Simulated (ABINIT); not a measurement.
A calculation with ABINIT 10.8.3 (patched build) of Ti2SnC (native input, structure from a POSCAR):

run.abi

```
# Pseudopotentials
pp_dirpath "./"
pseudos "Sn.GGA_PBE-JTH.xml, Ti.GGA_PBE-JTH.xml, C.GGA_PBE-JTH.xml"

# Structure
structure "poscar:POSCAR"
natom 8

# Plane-wave basis
ecut 22.0
pawecutdg 44.0
pawxcdev 0

# k points
kptopt 1
ngkpt 10 10 2
nshiftk 1
shiftk 0.0 0.0 0.0

# Exchange and correlation
ixc 11

# Bands and occupations
nband 51
occopt 3
tsmear 0.05 eV

# SCF cycle
nstep 100
tolvrs 1.0e-9

# Output
iomode 3
prtwf 0
prteig 0
prtebands 0
enunit 2
prtden 1
prtvha 1
prtvclmb 1
prtpot 1
```

Contents of POSCAR:

```
Ti2SnC
1.0
    3.1701730170      0.0000000000      0.0000000000
   -1.5850865085      2.7454503671      0.0000000000
    0.0000000000      0.0000000000     13.6952021000
Sn Ti C
2 4 2
Direct
    0.6666666667      0.3333333333      0.2500000000  Sn
    0.3333333333      0.6666666667      0.7500000000  Sn
    0.6666666667      0.3333333333      0.9186563400  Ti
    0.6666666667      0.3333333333      0.5813436600  Ti
    0.3333333333      0.6666666667      0.4186563400  Ti
    0.3333333333      0.6666666667      0.0813436600  Ti
    0.0000000000      0.0000000000      0.5000000000  C
    0.0000000000      0.0000000000      0.0000000000  C
```

Potentials or basis: JTH PAW PBE v2.0.

Run with:

```bash
$ mpirun --bind-to none -np 4 abinit run.abi > log 2>&1
```

The cell comes from a database or a generator and needn't be the stable form of this composition.

Problem. Write the same calculation in another form: ASE script, Cartesian positions.

Solution. As run:

Contents of run.py:

```python
import json, os
import numpy as np
from ase.units import GPa
from ase.calculators.abinit import Abinit, AbinitProfile
from ase.io import read

atoms = read('Ti2SnC.xyz')

profile = AbinitProfile(command='mpirun --bind-to none -np 4 abinit', pp_paths=[os.path.abspath('pseudos')])
params = dict(
    pps='pawxml', xc='PBE',
    ecut=598.6505,
    pawecutdg=1197.301,
    pawxcdev=0,
    kptopt=1,
    ngkpt=[10, 10, 2],
    nshiftk=1,
    shiftk=[0.0, 0.0, 0.0],
    ixc=11,
    nband=51,
    occopt=3,
    tsmear=0.05,
    nstep=100,
    tolvrs=1e-09,
    prtwf=0,
    prtden=0,
)

atoms.calc = Abinit(profile=profile, directory='run', **params)
energy = atoms.get_potential_energy()
forces = atoms.get_forces()
stress = atoms.get_stress()
print(f'energy {energy:.6f} eV')
print('forces (eV/A)')
print(np.round(forces, 5))
print('stress (GPa, Voigt, tension positive)', np.round(stress / GPa, 4))
json.dump(dict(energy=energy, forces=forces.tolist(), stress=stress.tolist(), cell=atoms.cell.tolist(), frac=atoms.get_scaled_positions(wrap=False).tolist()), open('results.json', 'w'))
```

Contents of Ti2SnC.xyz:

```xyz
8
Lattice="3.1701730170 0.0000000000 0.0000000000 -1.5850865085 2.7454503671 0.0000000000 0.0000000000 0.0000000000 13.6952021000" Properties=species:S:1:pos:R:3 pbc="T T T"
Sn     1.5850865087      0.9151501223      3.4238005250
Sn    -0.0000000002      1.8303002448     10.2714015750
Ti     1.5850865087      0.9151501223     12.5811842367
Ti     1.5850865087      0.9151501223      7.9616189133
Ti    -0.0000000002      1.8303002448      5.7335831867
Ti    -0.0000000002      1.8303002448      1.1140178633
C      0.0000000000      0.0000000000      6.8476010500
C      0.0000000000      0.0000000000      0.0000000000
```

Potentials or basis: JTH PAW PBE v2.0.

Command:

```console
$ python run.py
```

Both were run:

|  | native input, structure from a POSCAR | ASE script, Cartesian positions |
| --- | --- | --- |
| Pressure | 1.5 GPa | 1.5 GPa |
| Largest force | 0.088 eV/Å | 0.088 eV/Å |
| Band gap on the k mesh | none (metal or under the smearing width) | none (metal or under the smearing width) |
| Valence electrons inside the program's atomic spheres | Sn 12.10; Ti 10.26; C 2.43 | Sn 12.10; Ti 10.26; C 2.43 |

Keys that steer only the numerical path or the files written may differ.

Run times: of two timed runs behind this (PBE single point; inputs of 8 atoms), the shorter took 89 s of wall time and the longer 91 s, on 4 MPI ranks of Arm Neoverse V2. The hosts were shared, so the times are rough.
